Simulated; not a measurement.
input.yaml

```yaml
crystal:
  lattice:
    - [3.7490292, 0.0, 0.0]
    - [0.0, 3.7490292, 0.0]
    - [0.0, 0.0, 3.7490292]
  atoms:
    - { symbol: Cu, position: [0.0, 0.5, 0.5] }
    - { symbol: Cu, position: [0.5, 0.0, 0.5] }
    - { symbol: Cu, position: [0.5, 0.5, 0.0] }
    - { symbol: Pt, position: [0.0, 0.0, 0.0] }
basis:
  ecutwfc: 420
kpoints:
  mp_grid: { grid: [12, 12, 12] }
hamiltonian:
  xc: pbe
scf:
  occupations: { method: gaussian, width: 0.1 }
output:
  forces: true
  stress: true
  eigenvalues: true
```

It can be run as
```bash
dft run input.yaml --threads 1 --pin off --backend cpu --events-out ev --progress --plain --runs-dir out  # memory cap (--max-ram) not shown
```

Method: DFT PBE, scalar-relativistic, plane waves, PAW.

Part of what the program printed, abridged:

```
Pseudopotentials: kind: paw
Pseudopotential: Cu, paw, valence charge 19, recommended cutoff 420 eV (normal)
Pseudopotential: Pt, paw, valence charge 18, recommended cutoff 420 eV (normal)
Functional definition: PBE
Crystal: 4 atoms, lattice volume = 52.693 Å³
Basis set: ecut = 420 eV, 1021 PW (Γ), exchange–correlation on 54×54×54 points (8 copies of the dense FFT grid, shifted against one another)
Bands: 45, of which v1, the nominal top of the filled ones, is band 38 counted from 1 (37 counted from 0)
Symmetry: 48 space group operations
Space group: Pm-3m (ITA 221), of the structure as read, at distance tolerance 3.7e-5 Å
k-points: 84 of 1728
Initial density: superposition of atomic densities (neutral atoms: chi_scale 0, normalization atom), corrected by the library's trained network
Initial wavefunctions: pseudopotential atomic-orbital guess
Functional: x = pbe(κ = 0.804, μ = 0.21951497), c = pbe(β = 0.06672455)
SCF iter   1: F=—  HF=-32399.078604 eV  |F-HF|=—  |Δ(HF+E_count)|=         —  Δρ=2.37e-3  dr2=1.51e-3  ethr=1.77e-3  ⟨swp⟩=5.5  Hψ=12184  notcnv=0  defer=48
SCF iter   2: F=—  HF=-32399.079536 eV  |F-HF|=—  |Δ(HF+E_count)|=   9.32e-4  Δρ=1.09e-3  dr2=2.51e-4  ethr=2.02e-6  ⟨swp⟩=3.1  Hψ=9020  notcnv=0  defer=50
SCF iter   3: F=—  HF=-32399.079647 eV  |F-HF|=—  |Δ(HF+E_count)|=   1.11e-4  Δρ=5.29e-4  dr2=9.92e-5  ethr=3.34e-7  ⟨swp⟩=2.2  Hψ=5586  notcnv=0  defer=50
SCF iter   4: F=—  HF=-32399.079633 eV  |F-HF|=—  |Δ(HF+E_count)|=   1.38e-5  Δρ=1.26e-4  dr2=7.11e-6  ethr=1.32e-7  ⟨swp⟩=2.6  Hψ=5445  notcnv=0  defer=50
SCF iter   5: F=—  HF=-32399.079636 eV  |F-HF|=—  |Δ(HF+E_count)|=   2.47e-6  Δρ=4.41e-5  dr2=8.88e-7  ethr=9.47e-9  ⟨swp⟩=2.0  Hψ=5312  notcnv=0  defer=50
SCF iter   6: F=-32399.079636 eV  HF=-32399.079636 eV  |F-HF|=4.23e-8  |Δ(HF+E_count)|=   9.24e-8  Δρ=1.30e-5  dr2=9.72e-8  ethr=1.33e-10  ⟨swp⟩=6.8  Hψ=16938  notcnv=0
SCF 1 converged in 6 iterations: F = -32399.079636 eV  dr2 = 9.72e-8
SCF converged after 6 iterations
Free energy (F): -32399.079636 eV
Harris-Foulkes:  -32399.079636 eV  (|F-HF|=4.23e-8)
Internal energy: -32399.072054 eV  (E = F + TS)
E sigma→0 (E₀):  -32399.075845 eV
Entropy (-TS):   -0.007582 eV (-1.896 meV/atom)
Fermi energy:    17.375406 eV
--- Per-component energies (eV) ---
  E_band       = -1238.130357
  E_kinetic    = 1536.188765
  E_local      = -14047.161609  (includes V_loc(G=0)·N_el)
  E_nonlocal   = 1373.991805
  E_hartree    = 6099.165684
  E_xc         = -529.353333
  E_vxc        = -648.039601  (∫ρ·V_xc dr)
  E_paw        = -14446.628273  (= ΣΔE_a)
  E_vpaw       = -1651.435017  (= ΣTr[D̂ρ^β])
  E_aug_tail   = 0.000838  (compensation charges beyond the density's cutoff)
  E_ewald      = -12385.275929
  E_smearing   = -0.007582  (= −TS)
--- Forces (eV/Å), atoms counted from 1 ---
  atom   1  Cu     0.00000000     0.00000000     0.00000000
  atom   2  Cu     0.00000000     0.00000000     0.00000000
  atom   3  Cu     0.00000000     0.00000000     0.00000000
  atom   4  Pt     0.00000000     0.00000000     0.00000000
--- Stress (GPa, compression-positive) ---
       -2.848077       0.000000       0.000000
        0.000000      -2.848077       0.000000
        0.000000       0.000000      -2.848077
  P = ⅓ Tr σ = -2.8481 GPa (-28.481 kbar)
--- Band table (eV; the first three rows and the last of 84) ---
  k-point 0: bands = ["-94.6589", "-94.6509", "-94.6509", "-80.4000", "-52.0578", "-52.0578", "-52.0578", "-52.0223", "-52.0223", "-52.0223", "-52.0096", "-52.0096", "-52.0096", "-34.6297", "-34.6297", "-34.6297", "8.4485", "12.2312", "12.2312", "13.0588", "13.0588", "13.0588", "13.2629", "14.8600", "14.8600", "14.8600", "15.7064", "15.7064", "16.1409", "16.2668", "16.2668", "16.2668", "16.7653", "16.7653", "17.2986", "17.2986", "17.2986", "19.3059", "19.3059", "19.3059", "24.3372", "25.9468", "25.9468", "28.8858", "28.8858"]
  k-point 1: bands = ["-94.6588", "-94.6510", "-94.6509", "-80.4000", "-52.0573", "-52.0573", "-52.0570", "-52.0224", "-52.0224", "-52.0223", "-52.0104", "-52.0099", "-52.0099", "-34.6302", "-34.6297", "-34.6297", "8.5334", "12.2689", "12.2711", "13.0827", "13.0872", "13.0872", "13.2846", "14.8331", "14.8808", "14.8808", "15.6839", "15.7139", "16.1203", "16.1830", "16.1830", "16.2669", "16.7134", "16.7368", "17.0966", "17.0966", "17.2955", "18.8644", "19.6161", "19.6161", "24.5730", "25.8690", "26.3201", "28.8160", "28.8636"]
  k-point 2: bands = ["-94.6584", "-94.6514", "-94.6509", "-80.4000", "-52.0561", "-52.0561", "-52.0547", "-52.0228", "-52.0228", "-52.0224", "-52.0127", "-52.0108", "-52.0108", "-34.6315", "-34.6297", "-34.6297", "8.7851", "12.3602", "12.3853", "13.1522", "13.1725", "13.1725", "13.3506", "14.7552", "14.9428", "14.9428", "15.6185", "15.7350", "15.9261", "15.9261", "16.0565", "16.2670", "16.5489", "16.6599", "16.7286", "16.7286", "17.2873", "17.9201", "20.3218", "20.3218", "24.8654", "25.6586", "27.4757", "28.5641", "28.5641"]
  k-point 83: bands = ["-94.6536", "-94.6536", "-94.6536", "-80.3998", "-52.0781", "-52.0458", "-52.0458", "-52.0458", "-52.0192", "-52.0192", "-52.0059", "-52.0059", "-52.0059", "-34.6347", "-34.6347", "-34.6347", "12.1036", "12.1036", "12.1036", "12.7970", "14.5733", "14.5733", "14.8181", "14.8181", "14.8181", "14.9050", "14.9050", "14.9050", "16.1485", "16.1485", "16.1485", "16.6688", "16.6688", "16.6688", "16.6915", "16.9144", "16.9144", "17.1052", "17.1052", "17.1052", "21.0177", "22.6308", "22.6308", "22.6308", "36.1301"]
```

The run converged.

Spin–orbit coupling is left out, which can shift energies with elements as heavy as these.

Cost: the PBE single point behind this (4 atoms in its input) took 8.8 s (wall time) on one thread (processor not recorded). The program was a development build.
